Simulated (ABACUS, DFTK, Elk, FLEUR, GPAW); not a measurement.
## PbTe: energy against volume and a worked fit

The structure is cubic, space group Fm-3m (No. 225). The conventional cell has a = 6.462 Å, b = 6.462 Å, c = 6.462 Å, α = 90.00°, β = 90.00°, γ = 90.00°. Around Pb (site symmetry m-3m) lie 6 Te at 3.23 Å. Around Te (site symmetry m-3m) lie 6 Pb at 3.23 Å.

The cell was scaled at fixed shape and fractions and run with Elk, all-electron APW+lo, large basis; PBEsol, k mesh 7 × 7 × 7 on the cell of 2 atoms, fermi-dirac occupations of 0.05 eV, no spin polarisation, no spin-orbit coupling. Energies are those that the program minimises, any entropy of the smearing included.

```tsv
V (Å³/atom)	energy over the lowest row (meV/atom)
31.7058	13.512
32.3804	?
33.0550	0.266
33.7296	0.000
34.4042	3.320
35.0788	9.852
35.7533	19.414
```

Q: Fit the third-order Birch-Murnaghan form, give V0, B0 and B′, and predict the energy left open.

A: With y = (V0/V)^(2/3), E = E0 + (9 V0 B0/16) [(y - 1)³ B′ + (y - 1)² (6 - 4y)]. Least squares through the rows shown give V0 = 33.4439 Å³/atom, E0 = -0.357 meV, B0 = 44.73 GPa (1 eV/Å³ = 160.218 GPa) and B′ = 4.35, with a largest miss of 0.037 meV. At V = 32.3804 the form with these constants gives 4.644 meV; the run gave 4.687 meV an atom. Other set-ups at this level, from all their volumes (Å³/atom, GPa): ABACUS, PseudoDojo NC SR 0.4.1 PBEsol standard, plane waves: V0 33.445, B0 44.91; DFTK, PseudoDojo SR PBEsol 0.4.1 standard (PBEsol): V0 33.446, B0 44.9; FLEUR, all-electron, FLAPW: V0 33.437, B0 44.79; GPAW, PAW data sets generated for this functional: V0 33.196, B0 45.04. Measured volume: 33.71 Å³/atom at 300 K (pmc:10701875, doi:10.1021/acsomega.3c06502), so the fit lies -0.8 % from it. The runs are for a static lattice.

Wall times with 2 atoms in the input, where recorded: PBEsol equation of state in GPAW, 76 s on one thread. Each time covers all that its run computed. The hosts were shared with other jobs, which can slow a run.
